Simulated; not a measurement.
**GaN: Ca on a Ga site**

These are results of DFT PBE, scalar-relativistic, plane waves, PAW, not measurements. Run with 420 eV cutoff, 2×2×2 k-mesh, shifted by half a step, Gaussian smearing of 0.01 eV, collinear spin in charge 0 alone.

Host crystal, relaxed:

```cif
data_structure
_symmetry_space_group_name_H-M 'P 1'
_symmetry_Int_Tables_number 1
_cell_length_a 3.2184
_cell_length_b 3.2184
_cell_length_c 5.2432
_cell_angle_alpha 90.000
_cell_angle_beta 90.000
_cell_angle_gamma 120.000
_cell_volume 47.03
loop_
_atom_site_label
_atom_site_type_symbol
_atom_site_fract_x
_atom_site_fract_y
_atom_site_fract_z
_atom_site_occupancy
Ga1 Ga 0.66667 0.33333 0.49913 1
Ga2 Ga 0.33333 0.66667 0.99913 1
N1 N 0.66667 0.33333 0.87587 1
N2 N 0.33333 0.66667 0.37587 1
```

Supercell of 36 atoms, rows in host cell vectors: -1 -2 -1; -1 1 -1; 2 1 -1. Atoms relax at the host's cell from a start displaced at random by 0.06 Å near the defect, so other minima may exist. The cell is small, so energies carry finite-size errors of tenths of an eV. The host's Kohn–Sham gap is 1.71 eV. Atoms are taken from and returned to the elements' standard states. Charged cells are corrected for image charges with the computed static dielectric tensor (mean 10.9) and aligned with the host's potential at far atoms (alignment terms reach 0.15 eV). No band-filling term is added, and the Fermi level counts from the host's valence band top.

Defect: Ca on a Ga site set at (0.667, 0.333, 0.499) of the host cell. Before relaxation its nearest neighbours are 3 N at 1.97 Å, 1 N at 1.98 Å.

```tsv
charge	E_f at the valence band top (eV)	over the neutral state (eV)	moment (μB)	largest move (Å)	atoms near the site
0	1.81	0.00	1.00	0.29	3 N at 2.22 Å, 1 N at 2.25 Å
-1	2.06	0.26	0.00	0.26	3 N at 2.21 Å, 1 N at 2.24 Å
```

Among the charges computed the stable one is 0 at the valence band top, changing to -1 at 0.26 eV.

Cost: 3 runs of about 55 core-minutes in all, on AMD EPYC (Zen 3) (shared hosts).